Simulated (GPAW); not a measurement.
The system is CsSnI3.

```
Cs I Sn
1.0
     6.20570    0.00000    0.00000
     0.00000    6.20570    0.00000
     0.00000    0.00000    6.20570
Cs I Sn
1 3 1
Direct
  0.00000 0.00000 0.00000
  0.50000 0.50000 0.00000
  0.50000 0.00000 0.50000
  0.00000 0.50000 0.50000
  0.50000 0.50000 0.50000
```

* Program: GPAW 26.7.0
* Task: relaxation of cell and atoms
* Functional: PBEsol
* Dispersion: D4
* Potentials or basis: PAW data sets generated in the run's folder for this functional
* Cutoff: 600 eV
* Basis: pw
* k mesh: 5 × 5 × 5
* Occupations: fermi-dirac, width 0.05 eV
* Spin: no spin polarisation

At the start: pressure -1.2 GPa; volume 47.80 Å³/atom.

Q: Where does the relaxation end?

A: Over 4 steps the energy falls by 5.0 meV/atom and the volume is 44.62 Å³/atom (-6.6 %); space group Pm-3m (No. 221, to 0.05 Å).

Step by step:
```csv
step,energy change (eV),largest force (eV/Å),pressure (GPa),volume (Å³)
1,0.0000,0.0000,-1.17,238.99
2,-0.0051,0.0000,-1.13,238.27
3,-0.0238,0.0000,0.17,221.10
4,-0.0248,0.0000,-0.01,223.10
```

Final structure:
```
Cs I Sn
1.0
     6.06499    0.00000    0.00000
     0.00000    6.06499    0.00000
     0.00000    0.00000    6.06499
Cs I Sn
1 3 1
Direct
  0.00000 0.00000 0.00000
  0.50000 0.50000 0.00000
  0.50000 0.00000 0.50000
  0.00000 0.50000 0.50000
  0.50000 0.50000 0.50000
```

Caveat: the real-space grid changes only in steps as the cell moves.

Run time: the PBEsol+D4 cell relaxation behind this (5 atoms in its input) needed 5.5 min of wall time on one thread of Intel Xeon at 2.5 GHz (Skylake/Cascade Lake). The host was shared with other jobs, which can slow a run.
